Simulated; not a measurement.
Task: an SCF with some post-processing of GaBi, space group F-43m, with the DFT code, driven from Python. Give the script and its output. Settings: LDA, PAW, cutoff 435 eV, 4×4×4 k-points, cold smearing of 0.1 eV.

```xyz
2
Lattice="0.0000 3.1827 3.1827 3.1827 0.0000 3.1827 3.1827 3.1827 0.0000" Properties=species:S:1:pos:R:3 pbc="T T T"
Ga    1.5913    1.5913    1.5913
Bi    0.0000    0.0000    0.0000
```

Script `report.py`:
```python
from collections import Counter
from collections import defaultdict
from pathlib import Path

import dft as az
from ase import Atoms
from ase.io import write
import numpy as np
from pymatgen.core import Lattice, Structure
from pymatgen.core import Structure
from pymatgen.io.ase import AseAtomsAdaptor

pmg_structure = Structure(
    Lattice([[0.0, 3.18266425, 3.18266425], [3.18266425, 0.0, 3.18266425], [3.18266425, 3.18266425, 0.0]]),
    ['Ga', 'Bi'],
    [
        [0.25, 0.25, 0.25],
        [0.0, 0.0, 0.0],
    ],
)
crystal = az.Crystal.from_ase(AseAtomsAdaptor.get_atoms(pmg_structure))

base = (
    crystal.calculation()
    .basis(16 * az.Ha)
    .kpoints(4, shift=0.5)
    .occupations('cold')
    .accuracy('high')
    .functional('LDA')
    .mixing('anderson', beta=0.2)
    .scf(tolerance=1e-07, max_iterations=60)
    .compute(density_of_states={'energy_step': 0.05, 'projected': True}, density=True, electron_localization_function=True, output_files={'volumetric_format': 'npy'})
)
done = base.run(threads=1)
report = done.report

energy = report['free_energy_ev']
print('GaBi: {:.6f} eV = {:.6f} Ry = {:.6f} Ha'.format(energy, energy / 13.605693, energy / 27.211386))
print('Fermi level {:.4f} eV, {} k-points, {} symmetry operations'.format(report['fermi_energy_ev'], report['n_kpoints'], report['n_symmetry_ops']))

dos = done.density_of_states()
energy = np.asarray(dos.energies_ev) - dos.fermi_ev
projected = done.projected_density_of_states()
by_shell = defaultdict(float)
for site in projected.sites:
    for shell in site.shells:
        for part in shell.curves:
            by_shell[f'{site.species} {"spdf"[shell.l]}'] += np.sum(part.g_bin_mean_per_ev, axis=0)
print('E - E_F  ' + ' '.join(f'{name:>7s}' for name in by_shell))
for e in np.arange(-6, 6 + 0.1, 1.0):
    print(f'{e:7.1f}  ' + ' '.join(f'{np.interp(e, energy, curve):7.3f}' for curve in by_shell.values()))

folder = Path(done.write_results('elf'))
elf = np.load(folder / 'elf.npy')
peak = np.unravel_index(elf.argmax(), elf.shape)
print(f'largest ELF {elf.max():.3f} at grid fractions', np.round(np.array(peak) / elf.shape, 3))
for level in (0.2, 0.5, 0.7, 0.8, 0.9):
    print(f'share of the cell with ELF over {level}: {np.mean(elf > level):.3f}')

image = Atoms([s.symbol for s in done.lattice.sites], positions=[s.position_ang for s in done.lattice.sites], cell=done.lattice.cell_ang, pbc=True)
write('final.extxyz', image)

final = Structure(done.lattice.cell_ang, [s.symbol for s in done.lattice.sites], [s.position_frac for s in done.lattice.sites])
for index, site in enumerate(final):
    near = final.get_neighbors(site, 4.5)
    edge = 1.15 * min(n.nn_distance for n in near)
    shell = Counter((round(n.nn_distance, 2), n.specie.symbol) for n in near if n.nn_distance < edge)
    print(f'{index:2d} {site.specie.symbol:2s}', ', '.join(f'{count} {symbol} at {d:.2f}' for (d, symbol), count in sorted(shell.items())))

print(base.to_python())
```

```console
$ python report.py
DeckWarning: crystal.symmetry: narrowed to the stabiliser of the k-point mesh — unitary ops 24 → 6; excluded 18 operations that carry a point of the 4×4×4 mesh (shift [0.5, 0.5, 0.5]) off the mesh [...]
GaBi: -15792.709922 eV = -1160.742780 Ry = -580.371390 Ha
Fermi level 7.0465 eV, 10 k-points, 6 symmetry operations
E - E_F     Ga s    Ga p    Ga d    Bi s    Bi p    Bi d
   -6.0    1.227   0.105   0.002   0.104   0.823   0.005
   -5.0    0.179   0.020   0.001   0.045   0.125   0.001
   -4.0    0.067   0.007   0.000   0.024   0.041   0.000
   -3.0    0.027   0.405   0.002   0.011   0.555   0.001
   -2.0    0.051   0.886   0.004   0.019   1.308   0.002
   -1.0    0.008   0.445   0.004   0.003   0.842   0.001
    0.0    0.004   0.005   0.000   0.002   0.005   0.000
    1.0    0.107   0.146   0.001   0.042   0.190   0.001
    2.0    0.250   0.441   0.001   0.107   0.474   0.001
    3.0    0.075   0.644   0.001   0.069   0.278   0.002
    4.0    0.037   0.527   0.001   0.025   0.286   0.001
    5.0    0.018   0.596   0.001   0.016   0.372   0.001
    6.0    0.085   0.836   0.001   0.050   0.605   0.001
largest ELF 1.000 at grid fractions [0.25 0.25 0.25]
share of the cell with ELF over 0.2: 0.626
share of the cell with ELF over 0.5: 0.037
share of the cell with ELF over 0.7: 0.000
share of the cell with ELF over 0.8: 0.000
share of the cell with ELF over 0.9: 0.000
 0 Ga 4 Bi at 2.76
 1 Bi 4 Ga at 2.76
(
    az.Lattice.of(((0.0, 3.18266425, 3.18266425), (3.18266425, 0.0, 3.18266425), (3.18266425, 3.18266425, 0.0)))
    .atom("Ga", (0.25, 0.25, 0.25))
    .atom("Bi", (0.0, 0.0, 0.0))
    .calculation()
    .accuracy("high")
    .basis(cutoff=435.382179935808)
    .kpoints(4, 4, 4, shift=(0.5, 0.5, 0.5))
    .functional("lda")
    .scf(max_iterations=60, tolerance=1e-07)
    .mixing(algorithm="anderson", beta=0.2)
    .occupations(method="cold")
    .density()
    .output_files(volumetric_format="npy")
    .electron_localization_function()
    .density_of_states(energy_step=0.05, projected=True)
)
```
(Warnings from the package without file and line, shortened.)

`final.extxyz`, as written:
```text
2
Lattice="0.0 3.18266425 3.18266425 3.18266425 0.0 3.18266425 3.18266425 3.18266425 0.0" Properties=species:S:1:pos:R:3 pbc="T T T"
Ga       1.59133213       1.59133213       1.59133213
Bi       0.00000000       0.00000000       0.00000000
```

The settings weren't tested for convergence. For a metal this k-point mesh is coarse: on a finer one energies can move by several to tens of meV an atom and pressures by half a GPa or more, differences at one mesh by less. Only differences from the Fermi energy are physical; the zero of the scale is a convention. Projections exist only for the shells that the potentials hold, some of them semicore, and samples at single energies can miss narrow peaks. Spin-orbit coupling, which matters for elements this heavy, is left out. Densities and potentials on the grid are those of the valence electrons, and inside the cores they hang on the potentials used. This cell is a computed structure, which may not be the phase found in nature. The computed bands are complete only to about 3.2 eV above the Fermi level; beyond that the density of states is undercounted. Hardware and time: 1.9 s on 1 thread of Intel(R) Xeon(R) 6975P-C (Granite Rapids), on a shared host, peak memory 0.45 GiB.
